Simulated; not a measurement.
**Donors, acceptors and traps in ZnS (P6_3mc)**

Plane-wave DFT, PBE, scalar-relativistic PAW potentials, cutoff 420 eV, no spin-orbit coupling; collinear spin where a cell may carry moments. Host ZnS (P6_3mc), Kohn–Sham gap 2.05 eV. Supercells of the given numbers of host atoms, atoms relaxed at the host's cell, one site and start each; cells this small leave errors of tenths of an eV. Charged cells carry image-charge and alignment terms; levels count from the valence band top.

```tsv
defect	host atoms	levels between neighbouring charges (eV)
Ca on a Zn site (b)	32	(+1/0) under the valence top, (0/-1) over the conduction bottom
Cl on a S site (b)	32	(+1/0) over the conduction bottom, (0/-1) over the conduction bottom
Ga on a Zn site (b)	32	(+1/0) over the conduction bottom, (0/-1) over the conduction bottom
```

Question: Which charge does each defect take with the Fermi level 0.1 eV inside either band edge, and what does it do to the carriers?

Answer: A charge q is lowest where E(q) + qE_F is least, so a level marks the Fermi energy at which two charges cost the same; where a level to a lower charge lies under the one before it, the charge between is skipped.
- Ca on a Zn site (b): 0 near the valence top, 0 near the conduction bottom; neutral across this gap.
- Cl on a S site (b): +1 near the valence top, +1 near the conduction bottom; donor with its level within 0.2 eV of the conduction band or above it (partly filled band).
- Ga on a Zn site (b): +1 near the valence top, +1 near the conduction bottom; donor with its level within 0.2 eV of the conduction band or above it (partly filled band).

Where marked, a charge state leaves a partly filled band, of the host or of a defect level that is degenerate or spread by the small cell, so the level is doubtful. Only the charges computed compete, so others of either sign may be missing and a defect may be amphoteric. A level outside the gap means that the carrier costs less in a host band than on the defect. Shallow levels can't be resolved in cells this small, and a functional that widens the gap moves the band edges away from deep levels, so a level near an edge here may be deep in the real crystal.

Cost: about 52 core-minutes for the runs cited, on Intel Xeon 6975P-C (Granite Rapids), Arm Neoverse V1, Oxide Virtual Turin-like Processor (Zen 5) (shared hosts).